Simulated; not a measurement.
TaRu: the effect of functional

The system is TaRu.

```
Ta Ru
1.0
     3.24951    0.00000    0.00000
     0.00000    3.24951    0.00000
     0.00000    0.00000    3.24951
Ta Ru
1 1
Direct
  0.50000 0.50000 0.50000
  0.00000 0.00000 0.00000
```

The cell isn't the ideal one: volume scaled by 1.06.

Alike in all runs:

* Program: an electronic-structure code
* Task: single point
* Potentials or basis: built-in PAW
* k mesh: 8 × 8 × 8
* Occupations: fermi-dirac, width 0.05 eV
* Spin: no spin polarisation

```csv
functional,cutoff,pressure (GPa)
LDA,420 eV (not typed: the program's choice for these potentials),-26.7
PBEsol,420 eV (not typed: the program's choice for these potentials),?
r2SCAN,500 eV (not typed: the program's choice for these potentials),-19.5
```

Task: What does the run with functional PBEsol give?

Result: Pressure -22.1 GPa.

Caveats: the PAW data sets come from PBE, with cores solved anew for the run's functional, which leaves a small shift of forces and pressure.

Timing: 3 timed runs behind this (inputs of 2 atoms) took 4.7 to 11 s of wall time each, on 2 threads of Intel Xeon at 2.5 GHz (Skylake/Cascade Lake). The hosts were shared, and the program was a development build.
